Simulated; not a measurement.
Below is a relaxed structure of MgZnO₂. It was relaxed at this level from a Materials Project cell.

Level of theory: DFT PBE, scalar-relativistic, plane waves, PAW. Cutoff 420 eV, Γ-centred mesh, Gaussian smearing, no spin polarisation.

```xyz
4
Lattice="1.5208 0.8781 4.9350 -1.5208 0.8781 4.9350 0.0000 -1.7561 4.9350" Properties=species:S:1:pos:R:3 pbc="T T T"
Mg    0.0000    0.0000    0.0000
Zn    0.0000    0.0000    7.4025
O     0.0000    0.0000    3.7393
O     0.0000    0.0000   11.0657
```

Formation energies are uncorrected and refer to the elements' standard structures at the same level (O₂ as a molecule).

**Question.** What space group does it have?

**Answer.** R-3m (No. 166), with Mg and Zn ordered on rock salt sites. Conventional cell: a = 3.042 Å, c = 14.805 Å. Around Mg lie 6 O at 2.12 Å; Zn is surrounded by 6 O at 2.17 Å; O is surrounded by 3 Mg at 2.12 Å and 3 Zn at 2.17 Å.

**Question.** What is its formation energy per atom?

**Answer.** −1.981 eV/atom.

**Question.** Is it a metal?

**Answer.** No, the gap on the 12×12×12 mesh is 2.42 eV.

The last run used a 12×12×12 mesh for its 4-atom cell and Gaussian smearing of 0.02 eV. Kohn–Sham gaps at this level usually fall short of measured ones. A later test with randomly moved atoms came back to the same energy, though modes that don't fit the test's cell weren't probed. Another cell of MgZnO2 relaxed alike, in P3m1 (a Materials Project cell), lies 45 meV/atom lower, so this cell isn't the stable form at this level.

Wall-clock times with 4 atoms in the input, where recorded: PBE single point, 1.4 s; PBE cell relaxation (2 runs), 34 to 45 s each. They ran on one thread of Arm Neoverse V2. Launch command: `dft run input.yaml --threads 1 --pin off --max-ram 2560MiB --backend cpu --events-out ev --progress --plain --runs-dir out`. The times give a sense of scale, and aren't a controlled comparison. The hosts were shared, and the program was a development build.
